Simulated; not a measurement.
InSb, DFT, PBE, all-electron LAPW, scalar-relativistic, run on 1 thread of Arm Neoverse V2 on a shared host.

The cell is COD entry 9008853, as deposited and not checked against the literature; nothing was relaxed. The listed cell was then made from it by scaling, straining or moving an atom.

Command: `dft run input.yaml --threads 1 --pin off --max-ram 3072MiB --backend cpu --events-out ev --progress --plain --runs-dir out`

```yaml
crystal:
  lattice:
    - [-0.064782, 3.206709, 3.206709]
    - [3.206709, -0.064782, 3.206709]
    - [3.206709, 3.206709, -0.064782]
  atoms:
    - { symbol: In, position: [0.0, 0.0, 0.0] }
    - { symbol: Sb, position: [0.75, 0.75, 0.75] }
kpoints:
  mp_grid: { grid: [10, 10, 10] }
  band_path:
    path:
      - [0.0, 0.0, 0.0]
      - [0.5, 0.5, 0.5]
      - [0.2551801333, 0.5, 0.7448198667]
      - [-0.2551801333, 0.2551801333, 0.5]
      - [0.0, 0.0, 0.5]
      - [0.0, 0.0, 0.0]
      - [-0.3775900666, 0.0, 0.3775900666]
      - [0.0, 0.3775900666, 0.6224099334]
      - [0.0, 0.5, 0.5]
    npoints: 5
scf:
  occupations: { method: fermi_dirac, width: 0.03 }
hamiltonian:
  xc: pbe
  pseudopotentials: { kind: all_electron, lapw: { basis_error: 0.00025 } }
output:
  forces: true
  stress: true
  eigenvalues: true
```

Q: How large is the problem that the program sets up?

A: 116 irreducible k-points, 869 plane waves at Γ, 27 bands.

Q: About how long does it take, and how much memory does it use?

A: 110 s of wall time for 7 SCF iterations, with a peak of 0.68 GiB. Times on shared machines scatter by tens of per cent.
